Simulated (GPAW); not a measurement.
# CdS (Greenockite) (P6_3mc) in GPAW: settings compared, part 2 of 2

GPAW 26.7.0. The steps go on from the part before.

## Step 5: Relaxation of cell and atoms, PBEsol+D4

run.py reads:

```python
from ase import Atoms
from ase.calculators.mixing import SumCalculator
from ase.filters import FrechetCellFilter
from ase.io import write
from ase.optimize import BFGS
from dftd4.ase import DFTD4
from gpaw import GPAW, PW, setup_paths

setup_paths.insert(0, '.')

atoms = Atoms(['Cd', 'Cd', 'S', 'S'],
              cell=[[4.15, 0.0, 0.0],
                    [-2.075, 3.5940054257, 0.0],
                    [0.0, 0.0, 6.737]],
              scaled_positions=[[0.6666666667, 0.3333333333, 0.5],
                                [0.3333333333, 0.6666666667, 0.0],
                                [0.6666666667, 0.3333333333, 0.875],
                                [0.3333333333, 0.6666666667, 0.375]],
              pbc=True)

calc = GPAW(mode=PW(600),
            xc='PBEsol',
            kpts={'size': (6, 6, 3), 'gamma': True},
            occupations={'name': 'fermi-dirac', 'width': 0.05},
            nbands=31,
            convergence={'density': 1e-05, 'forces': 0.0001},
            maxiter=150,
            txt='gpaw.txt')
atoms.calc = SumCalculator([calc, DFTD4(method='pbesol')])
opt = BFGS(FrechetCellFilter(atoms), trajectory='relax.traj', logfile='-')
done = opt.run(fmax=0.02, steps=60)
calc.write('gs.gpw')
write('result.traj', atoms)
print('Converged:', done)
print('Cell:', atoms.cell.cellpar().round(4))
print('Volume:', round(atoms.get_volume(), 4))
print(atoms.get_scaled_positions().round(5))
```

Potentials or basis: PAW data sets generated in the run's folder for this functional, pw.

Run with:

```console
$ gpaw-setup -f PBEsol Cd S
$ OMP_NUM_THREADS=1 python run.py
```

gpaw.txt:

```text
__  _  _
 | _ |_)|_||  |
 |__||  | ||/\| - 26.7.0

Input parameters:
  mode=PW(ecut=600.0),
  convergence={'density': 1e-05, 'forces': 0.0001},
  kpts=MonkhorstPack(size=(6, 6, 3), gamma=True),
  maxiter=150,
  nbands=31,
  occupations=Occupations(name='fermi-dirac', width=0.05),
  xc=XC(name='PBEsol')

Diagonalizing LCAO Hamiltonian
Converting LCAO to pw mode

            S

            Cd
        S

        Cd

Atoms  # Å, Bohr magnetons
|   | symbol |         x |        y |        z |    initial magnetic moments |
|---|--------|-----------|----------|----------|-----------------------------|
| 0 |     Cd |  2.075000 | 1.198002 | 3.368500 | ( 0.0000,  0.0000,  0.0000) |
| 1 |     Cd | -0.000000 | 2.396004 | 0.000000 | ( 0.0000,  0.0000,  0.0000) |
| 2 |      S |  2.075000 | 1.198002 | 5.894875 | ( 0.0000,  0.0000,  0.0000) |
| 3 |      S | -0.000000 | 2.396004 | 2.526375 | ( 0.0000,  0.0000,  0.0000) |

Unit cell  # Å
| periodic |         x |        y |        z |  lengths |     angles |
|----------|-----------|----------|----------|----------|------------|
|      yes |  4.150000 | 0.000000 | 0.000000 | 4.150000 |  90.000000 |
|      yes | -2.075000 | 3.594005 | 0.000000 | 4.150000 |  90.000000 |
|      yes |  0.000000 | 0.000000 | 6.737000 | 6.737000 | 120.000000 |

Number of symmetries: 6
Symmetry operations  # r_c * U_cc + t_c -> r_c
|   | kind |            matrix            |
[... 239 lines left out ...]
|      yes |  4.144176 | -0.000000 | 0.000000 | 4.144176 |  90.000000 |
|      yes | -2.072088 |  3.588961 | 0.000000 | 4.144176 |  90.000000 |
|      yes |  0.000000 |  0.000000 | 6.729739 | 6.729739 | 120.000000 |

Number of symmetries: 6
Symmetry operations  # r_c * U_cc + t_c -> r_c
|   | kind |            matrix            |
|---|------|------------------------------|
| 0 |  σ   |  1, 1, 0,  0,-1, 0,  0, 0, 1 |
| 1 |  E   |  1, 0, 0,  0, 1, 0,  0, 0, 1 |
| 2 |  C3  |  0, 1, 0, -1,-1, 0,  0, 0, 1 |
| 3 |  σ   |  0,-1, 0, -1, 0, 0,  0, 0, 1 |
| 4 |  σ   | -1, 0, 0,  1, 1, 0,  0, 0, 1 |
| 5 |  C3  | -1,-1, 0,  1, 0, 0,  0, 0, 1 |
[... 202 lines left out ...]
Forces  # eV/Ang
|        x |        y |        z |
|----------|----------|----------|
|  0.00000 |  0.00000 | -0.05393 |  # Cd   0
| -0.00000 |  0.00000 | -0.05387 |  # Cd   1
|  0.00000 |  0.00000 |  0.05388 |  # S    2
| -0.00000 | -0.00000 |  0.05386 |  # S    3

Diagonalizing LCAO Hamiltonian
Converting LCAO to pw mode

            S

            Cd
        S
[... 640 lines left out ...]
SCF iterations
|iter     | |      energy | eigst |  dens |force |
|---------|-|-------------|-------|-------|------|
|iter:   1| |  -14.037518 | -3.15 |       |      |
|iter:   2| |  -14.037449 | -4.71 | -2.85 |      |
|iter:   3| |  -14.037081c| -4.83 | -2.90 |      |
|iter:   4| |  -14.037041c| -5.50 | -3.44 |      |
|iter:   5| |  -14.037035c| -6.13 | -3.88 |      |
|iter:   6| |  -14.037035c| -7.57c| -4.47 |      |
|iter:   7| |  -14.037035c| -7.96c| -4.81 |      |
|iter:   8| |  -14.037035c| -8.35c| -5.50c|      |
|iter:   9| |  -14.037035c| -9.08c| -5.93c|-3.59 |
|iter:  10| |  -14.037035c| -9.64c| -6.19c|-3.95 |
|iter:  11| |  -14.037035c|-10.18c| -6.79c|-4.08c|

Converged in 11 steps
Energy contributions relative to reference atoms: (reference = -325885.019359)

Energy contributions:
  Kinetic:          35.555714
  Coulomb:         -32.000133
  Zero:              0.279451
  External:          0.000000
  Xc:              -17.872066
  Entropy:          -0.000001
  Spinorbit:         0.000000
  ----------------------------
  Free energy:     -14.037035
  Extrapolated:    -14.037035
[... 282 lines left out ...]
Forces  # eV/Ang
|        x |        y |        z |
|----------|----------|----------|
| -0.00000 |  0.00000 |  0.00223 |  # Cd   0
|  0.00000 | -0.00000 |  0.00226 |  # Cd   1
| -0.00000 |  0.00000 | -0.00232 |  # S    2
|  0.00000 | -0.00000 | -0.00235 |  # S    3

# Writing to gs.gpw (mode='')
```

Results:

* Free energy: -14.7949 eV
* Relaxed volume: 24.18 Å³/atom
* Relaxed cell: a = 4.095 Å, b = 4.095 Å, c = 6.661 Å, α = 90.00°, β = 90.00°, γ = 120.00°
* Space group after relaxing (to 0.05 Å): P6_3mc (No. 186)
* Energy gained by relaxing: 7.1 meV/atom
* Ionic steps: 6
* Pressure after relaxing: 0.0 GPa
* Band gap on the k mesh: 1.12 eV, direct
* Dispersion energy per atom: -0.190 eV

Forces on the atoms (eV/Å):
```
Cd   0.000  0.000  0.002
Cd   0.000  0.000  0.002
S    0.000  0.000 -0.002
S    0.000  0.000 -0.002
```

The path:
```csv
step,energy change (eV),largest force (eV/Å),pressure (GPa),volume (Å³)
1,0.0000,0.0642,-2.31,100.48
2,-0.0055,0.0537,-2.10,100.09
3,-0.0280,0.0460,0.06,96.58
4,-0.0283,0.0326,-0.07,96.77
5,-0.0284,0.0206,-0.09,96.79
6,-0.0285,0.0023,-0.05,96.73
```

Final structure:
```yaml
crystal:
  lattice:
    - [4.09482, 0.00000, 0.00000]
    - [-2.04741, 3.54622, 0.00000]
    - [0.00000, 0.00000, 6.66119]
  atoms:
    - { symbol: Cd, position: [0.66667, 0.33333, 0.49921] }
    - { symbol: Cd, position: [0.33333, 0.66667, 0.99921] }
    - { symbol: S, position: [0.66667, 0.33333, 0.87579] }
    - { symbol: S, position: [0.33333, 0.66667, 0.37579] }
```

Caveat: the real-space grid changes only in steps as the cell moves.

## Step 6: Single point, PBE

run.py reads:

```python
from ase import Atoms
from ase.dft.bandgap import bandgap
from ase.io import write
from ase.units import GPa
from gpaw import GPAW, PW

atoms = Atoms(['Cd', 'Cd', 'S', 'S'],
              cell=[[4.15, 0.0, 0.0],
                    [-2.075, 3.5940054257, 0.0],
                    [0.0, 0.0, 6.737]],
              scaled_positions=[[0.6666666667, 0.3333333333, 0.5],
                                [0.3333333333, 0.6666666667, 0.0],
                                [0.6666666667, 0.3333333333, 0.875],
                                [0.3333333333, 0.6666666667, 0.375]],
              pbc=True)

calc = GPAW(mode=PW(450),
            xc='PBE',
            kpts={'size': (6, 6, 3), 'gamma': True},
            occupations={'name': 'fermi-dirac', 'width': 0.05},
            nbands=31,
            maxiter=120,
            txt='gpaw.txt')
atoms.calc = calc
energy = atoms.get_potential_energy()
forces = atoms.get_forces()
stress = atoms.get_stress()
calc.write('gs.gpw')
write('result.traj', atoms)
print(f'Energy: {energy:.6f} eV')
print('Forces (eV/A):')
print(forces.round(4))
print('Stress (GPa):', (stress / GPa).round(3))
print('Fermi level:', round(calc.get_fermi_level(), 4), 'eV')
print(f'Gap: {bandgap(calc)[0]:.4f} eV, direct: {bandgap(calc, direct=True)[0]:.4f} eV')
```

Potentials or basis: GPAW PAW data sets (gpaw-data 1.2.1), pw.

Run with:

```console
$ OMP_NUM_THREADS=1 python run.py
```

It converged, with:

```
Free energy            : -12.5975 eV
Pressure               : 1.0 GPa
Largest force          : 0.067 eV/Å
Band gap on the k mesh : 1.18 eV, direct
```

Forces on the atoms (eV/Å):
```
Cd   0.000  0.000 -0.067
Cd   0.000  0.000 -0.067
S    0.000  0.000  0.067
S    0.000  0.000  0.067
```

Stress tensor (GPa, compression positive):
```
0.79 0.00 0.00
0.00 0.79 0.00
0.00 0.00 1.43
```

Levels at points of the mesh, in eV from the valence-band top:
| k point | band 16 | band 17 | band 18 | band 19 | band 20 | band 21 |
| --- | --- | --- | --- | --- | --- | --- |
| (0.00, 0.00, 0.00) | -0.04 | 0.00 | 0.00 | 1.18 | 2.77 | 6.42 |
| (0.50, 0.50, 0.00) | -1.86 | -1.29 | -0.73 | 3.69 | 3.88 | 5.10 |

Caveat: the cutoff is short for stress and forces, so pressures can be off by a GPa or more.

## Step 7: The runs side by side

```tsv
task	level	potentials or basis	cell	cutoff (eV)	maxiter	optimizer	fmax	max steps	convergence	gap on the mesh (eV)	pressure (GPa)	relaxed volume (Å³/atom)
relaxation of cell and atoms	PBEsol+D3	PAW data sets generated in the run's folder for this functional, pw	relaxed	600	150	BFGS	0.02 eV/Å	60	density=1e-05 forces=0.0001	1.14	0.0	23.95
relaxation of cell and atoms	PBEsol+D3(BJ)	PAW data sets generated in the run's folder for this functional, pw	relaxed	600	150	BFGS	0.02 eV/Å	60	density=1e-05 forces=0.0001	1.14	0.0	23.94
relaxation of cell and atoms	PBEsol+D3(BJ)+ATM	PAW data sets generated in the run's folder for this functional, pw	relaxed	600	150	BFGS	0.02 eV/Å	60	density=1e-05 forces=0.0001	1.13	0.0	24.03
relaxation of cell and atoms	PBEsol+D4	PAW data sets generated in the run's folder for this functional, pw	relaxed	600	150	BFGS	0.02 eV/Å	60	density=1e-05 forces=0.0001	1.12	0.0	24.18
single point	PBE	GPAW PAW data sets (gpaw-data 1.2.1), pw	as given	450	120	-	-	-	default	1.18	1.0	-
```

Alike in all rows: no spin polarisation; k mesh 6 × 6 × 3; smearing fermi-dirac 0.05 eV.

Caveats: the real-space grid changes only in steps as the cell moves (some runs); the cutoff is short for stress and forces, so pressures can be off by a GPa or more (some runs).

Absolute energies hang on the potentials; compare differences alone.

## Step 8: Against experiment

Step 6. Measured gap of CdS: 2.5809 eV (quoted in “Isotope dependence of band-gap energy”, 2008, arxiv:0807.2152). This calculation gives 1.18 eV (-1.40 eV). So large a miss can be the level of theory's own, or it may mean another phase, state or a wrong row. Spin-orbit coupling on Cd is left out. The value is that of PBE, without temperature or zero-point motion. Semilocal functionals fall short of measured gaps as a rule.
